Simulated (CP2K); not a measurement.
## MgSe under changes of volume

One of the cells (26.170 Å³/atom); the others are scaled copies at fixed shape and fractional positions:

```
Se Mg
1.0
     4.19870    0.00000    0.00000
     2.09935    3.63618    0.00000
     2.09935    1.21206    3.42822
Se Mg
1 1
Direct
  0.75000 0.75000 0.75000
  0.00000 0.00000 0.00000
```

The cell comes from a database or a generator and needn't be the stable form of this composition.

- Program: CP2K 2026.2
- Functional: LDA
- Potentials or basis: GTH_POTENTIALS Se GTH-PADE-q6, Mg GTH-PADE-q10; TZVP-MOLOPT-PBE-GTH basis
- Density cutoff: 19048 eV
- k mesh: 8 × 8 × 8
- Occupations: fermi-dirac, width 0.05 eV
- Spin: no spin polarisation

| volume (Å³/atom) | energy over the lowest point (meV/atom) | pressure (GPa) | gap on the mesh (eV) |
| --- | --- | --- | --- |
| 24.600 | 10.39 | 2.8 | 2.51 |
| 25.123 | 3.32 | 1.6 | 2.41 |
| 25.646 | 0.00 | 0.5 | 2.32 |
| 26.170 | ? | ? | ? |
| 26.693 | 3.09 | -1.4 | 2.16 |
| 27.216 | 8.88 | -2.2 | 2.08 |
| 27.740 | 17.23 | -2.9 | 2.00 |

**Question.** What does the run at 26.170 Å³/atom give?

**Answer.** Energy over the lowest point 0.03 meV/atom; pressure -0.5 GPa; gap on the mesh 2.24 eV.

Worked out: A Birch-Murnaghan fit of order 3 (a polynomial in V^(-2/3)) to the other rows has its minimum at 25.90 Å³/atom with B0 = V·E''(V) = 48 GPa and B' = 3.9. It gives 0.01 meV/atom at 26.170 Å³/atom, against the run's 0.03, and -dE/dV = -0.5 GPa, against -0.5. A straight line through the other rows of the gap, of slope -4.19 eV per unit of ln V (its deformation potential), gives 2.24 eV, against the run's 2.24.

Energies are extrapolated to zero smearing.

Caveats: the basis of atomic orbitals isn't converged, which shifts pressures, moduli and gaps.

Spin-orbit coupling on Se is left out.

Timing: 7 timed runs behind this (LDA single point; inputs of 2 atoms) needed 8.6 to 12 s of wall time each (median 9.1 s), on one thread of AMD EPYC 9R45 (Zen 5). Launch command: `OMP_NUM_THREADS=1 cp2k.psmp -i mgse_eos.inp -o mgse_eos.out`. The hosts were shared with other jobs.
